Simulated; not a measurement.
**Te on an O site in MgO**

All numbers are calculated (PBEsol, no spin polarisation, no spin-orbit coupling; PAW set soft_2, 420 eV, k-mesh 2×2×2 shifted by half a step), not measured.

The relaxed host crystal (Kohn–Sham gap 4.62 eV):

```
Mg O
1.0
     0.00000    2.10702    2.10702
     2.10702    0.00000    2.10702
     2.10702    2.10702    0.00000
Mg O
1 1
Direct
  0.00000 0.00000 0.00000
  0.50000 0.50000 0.50000
```

Supercell of 32 atoms, rows of the matrix [[1,1,1],[1,1,-3],[-3,1,1]] times the cell vectors; Te on an O site at (0.500, 0.500, 0.500) in fractions of the cell above. Atoms are relaxed at the host's cell.

Distances from the Te atom (Å), by shell of the perfect crystal:

```
shell  perfect crystal  relaxed, charge 0
 6 Mg             2.11               2.36
```

```tsv
charge	gap of the cell on the mesh (eV)	carriers
0	5.13	none in the bands
```

On this mesh the host's own supercell has a gap of 6.07 eV.

Formation energy of the neutral defect: 12.51 eV, taking atoms from and to the elements' standard states (no corrections for gases), so it belongs to those chemical potentials alone.

Relaxed cell at charge 0:

```
MgO Te_O charge 0
1.0
     4.2140    4.2140    4.2140
    -4.2140   -4.2140    4.2140
     4.2140   -4.2140   -4.2140
Mg Te O
16 1 15
Direct
  0.7806 0.2500 0.0306
  0.0000 0.0000 0.0000
  0.7806 0.5306 0.7500
  0.0000 0.2500 0.7500
  0.2194 0.9694 0.7500
  0.2500 0.7500 0.0000
  0.5000 0.5306 0.0306
  0.7500 0.0000 0.2500
  0.7500 0.7500 0.5000
  0.0000 0.5000 0.5000
  0.2194 0.2500 0.4694
  0.5000 0.9694 0.4694
  0.5000 0.7500 0.7500
  0.0000 0.7500 0.2500
  0.2500 0.5000 0.2500
  0.5000 0.2500 0.2500
  0.5000 0.2500 0.7500
  0.7573 0.9927 0.7500
  0.5000 0.5073 0.4927
  0.7573 0.2500 0.4927
  0.9853 0.9927 0.4927
  0.0000 0.7500 0.7500
  0.2427 0.5073 0.7500
  0.5000 0.9927 0.0073
  0.5000 0.7500 0.2500
  0.7573 0.5073 0.2647
  0.0000 0.2500 0.2500
  0.2427 0.9927 0.2353
  0.2427 0.7353 0.4927
  0.7573 0.7647 0.0073
  0.0147 0.5073 0.0073
  0.2427 0.2500 0.0073
```

Caveats: semilocal functionals make gaps too small, which shifts levels too; small supercell, so energies and levels can be off by tenths of an eV; the atoms kept the symmetry of the start, so a distorted state could lie lower.

Tellurium is isovalent with oxygen, so the neutral substitution leaves no carriers in the bands, as expected for a nominal Te²⁻ ion with a filled 5p shell. The main effect is one of size: the six Mg neighbours move out from 2.11 to 2.36 Å, yet the Mg–Te contacts remain well short of those in magnesium telluride. The surrounding oxide lattice thus keeps the large anion under strong compression. This strain, together with the replacement of strongly ionic Mg–O bonding by weaker Mg–Te bonding, probably accounts for most of the 12.51 eV formation energy and suggests very low equilibrium solubility under the chosen reference conditions.

On the same mesh, the gap falls from 6.07 eV in the host supercell to 5.13 eV with Te. The likely cause is occupied Te 5p states pushed above the O 2p valence band, since tellurium is less electronegative and its valence p electrons are less tightly bound. Whether such states would trap a hole cannot be judged from the neutral charge state alone.

Time and hardware: 4 of the runs behind this (inputs of 2 to 32 atoms) took 0.62 to 7.9 s of wall time each, on 8 threads of Arm Neoverse V1. Of these: PBEsol cell relaxation (2 atoms), 1.4 s; PBEsol single point (32 atoms), 1.9 s; PBEsol relaxation (32 atoms), 7.9 s. Launch command: `dft run input.yaml --threads 8 --pin off --max-ram 16384MiB --backend cpu --events-out ev --progress --plain --runs-dir out`. Each time covers all that its run computed. The machines were shared, so the times are rough. The program was a development build.
